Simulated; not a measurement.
# TaRu under changes of volume

One of the cells (15.794 Å³/atom); the others are scaled copies at fixed shape and fractional positions:

```
Ta Ru
1.0
     3.05300    0.00000    0.00000
     0.00000    3.05300    0.00000
     0.00000    0.00000    3.38900
Ta Ru
1 1
Direct
  0.50000 0.50000 0.50000
  0.00000 0.00000 0.00000
```

```yaml
Program: an electronic-structure code
Functional: LDA
Potentials_or_basis: all-electron LAPW, scalar-relativistic
Cutoff: 274 eV (chosen from the basis error)
Basis_error_allowed: 0.001 eV/atom
k_mesh: 9 × 9 × 8
Occupations: fermi-dirac, width 0.05 eV
Spin: no spin polarisation
```

| volume (Å³/atom) | energy over the lowest point (meV/atom) | pressure (GPa) |
| --- | --- | --- |
| 14.846 | 6.99 | 6.8 |
| 15.162 | 0.00 | 0.4 |
| 15.478 | 4.87 | -5.3 |
| 15.794 | 20.38 | -10.4 |
| 16.110 | 45.42 | -14.9 |
| 16.426 | ? | ? |
| 16.742 | 120.17 | -22.7 |

Problem. What does the run at 16.426 Å³/atom give?

Solution. Energy over the lowest point 78.99 meV/atom; pressure -19.0 GPa.

Worked out: A Birch-Murnaghan fit of order 3 (a polynomial in V^(-2/3)) to the other rows has its minimum at 15.18 Å³/atom with B0 = V·E''(V) = 287 GPa and B' = 4.3 at fixed shape and positions, which overstates the stiffness. It gives 78.97 meV/atom at 16.426 Å³/atom, against the run's 78.99, and -dE/dV = -19.0 GPa, against -19.0.

Energies are extrapolated to zero smearing.

The runs don't all hold the same shells in valence.

Timing: 7 timed runs behind this (LDA single point; inputs of 2 atoms) needed 30 to 38 s of wall time each (median 36 s), on one thread of AMD EPYC 7R43 (Zen 3). Launch command: `dft run input.yaml --threads 1 --pin off --max-ram 3072MiB --backend cpu --events-out ev --progress --plain --runs-dir out`. The hosts were shared, so the times are rough. The program was a development build.
